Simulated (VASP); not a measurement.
Wanted: the native input for a VASP 6.6.1 run.

* Task: single point
* Functional: PBEsol
* Potentials or basis: VASP PAW PBE potentials, release 64 (Sn_d, Ti_sv)
* Cutoff: 520 eV
* k mesh: 7 × 7 × 7
* Occupations: fermi-dirac, width 0.05 eV
* Spin: no spin polarisation
* Ladder: free
* Further INCAR settings: ALGO = Normal; EDIFF = 1e-07; NBANDS = 33

The structure of Ti3Sn lies in POSCAR:

```
Ti3Sn
1.0
    0.0000000000      3.3052000000      3.3052000000
    3.3052000000      0.0000000000      3.3052000000
    3.3052000000      3.3052000000      0.0000000000
Sn Ti
1 3
Direct
    0.5000000000      0.5000000000      0.5000000000
    0.0000000000      0.0000000000      0.0000000000
    0.2500000000      0.2500000000      0.2500000000
    0.7500000000      0.7500000000      0.7500000000
```

Measurements of this composition are mostly on another form, of space group No. 194.

The input as run:

INCAR

```
SYSTEM = Ti3Sn
PREC = Accurate
ENCUT = 520
EDIFF = 1E-7
ISMEAR = -1
SIGMA = 0.05
LREAL = .FALSE.
LASPH = .TRUE.
NELM = 60
ALGO = Normal
ISIF = 2
LWAVE = .FALSE.
LCHARG = .FALSE.
GGA = PS
NBANDS = 33
```

KPOINTS

```
regular mesh
0
G
  7 7 7
  0 0 0
```

Potentials or basis: VASP PAW PBE potentials, release 64 (Sn_d, Ti_sv).

Run with:

```bash
$ cat potpaw_PBE.64/Sn_d/POTCAR potpaw_PBE.64/Ti_sv/POTCAR > POTCAR
$ mpirun -np 1 vasp_std > vasp.out
```

It gave:

```yaml
Pressure: -5.3 GPa
Band_gap_on_the_k_mesh: none (metal or under the smearing width)
```

Caveat: the PAW data sets were made with another functional, which shifts forces and pressure a little.

Wall time 42 s on 1 thread of Intel(R) Xeon(R) Platinum 8488C (Sapphire Rapids) (shared host), peak memory 0.21 GiB.
